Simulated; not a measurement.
## BeCl2: Electric field gradients

The cell is a computed structure from the Materials Project (it need not be an observed phase).

```cif
data_BeCl2
_symmetry_space_group_name_H-M 'P3_221'
_symmetry_Int_Tables_number 154
_cell_length_a 11.4619
_cell_length_b 11.4619
_cell_length_c 8.3342
_cell_angle_alpha 90.000
_cell_angle_beta 90.000
_cell_angle_gamma 120.000
loop_
_atom_site_label
_atom_site_type_symbol
_atom_site_symmetry_multiplicity
_atom_site_Wyckoff_symbol
_atom_site_fract_x
_atom_site_fract_y
_atom_site_fract_z
Be1 Be 6 c 0.7043 0.2610 0.0255
Be4 Be 3 b 0.0000 0.4112 0.8333
Cl10 Cl 6 c 0.4586 0.5374 0.6871
Cl12 Cl 6 c 0.3802 0.1427 0.2685
Cl13 Cl 6 c 0.5749 0.2766 0.5978
```

One atom of each set is listed.

Computed with an electronic-structure code: DFT, PBE, plane waves and PAW, scalar-relativistic, 420 eV cutoff, Γ-centred 3×3×4 k-points, Fermi–Dirac smearing 0.02 eV.

Conventions: |V_zz| ≥ |V_yy| ≥ |V_xx|, η = (V_xx − V_yy)/V_zz, C_Q = eQV_zz/h.

9Be: I = 3/2, Q = 52.88 mb; 37Cl: I = 3/2, Q = -63.93 mb. Q values from Pyykkö, Mol. Phys. 116, 1328 (2018).

(1) Give the quadrupolar parameters of the distinct sites.

Answers

(1) 

```tsv
site	atoms	first shell	V_xx, V_yy, V_zz (10²¹ V/m²)	η	C_Q (MHz)
Be1	6	4 Cl at 2.02–2.05 Å	-0.032, -0.068, 0.099	0.36	0.127
Be4	3	4 Cl at 2.03 Å	-0.029, -0.069, 0.098	0.40	0.125
Cl10	6	2 Be at 2.02–2.03 Å, angle 114°	-0.65, -10.88, 11.54	0.89	-17.8
Cl12	6	2 Be at 2.03–2.05 Å, angle 110°	0.45, 11.00, -11.45	0.92	17.7
Cl13	6	2 Be at 2.03–2.05 Å, angle 112°	0.16, 11.12, -11.29	0.97	17.4
```

Where η is near 1 the sign of V_zz means little.

Run time: the run behind this (27 atoms in its input) took 79 s on one thread of Intel Xeon Platinum 8559C (Emerald Rapids). Launch command: `dft run input.yaml --threads 1 --pin off --max-ram 2560MiB --backend cpu --events-out ev --progress --plain --runs-dir out`. The host was shared, and the program was a development build.
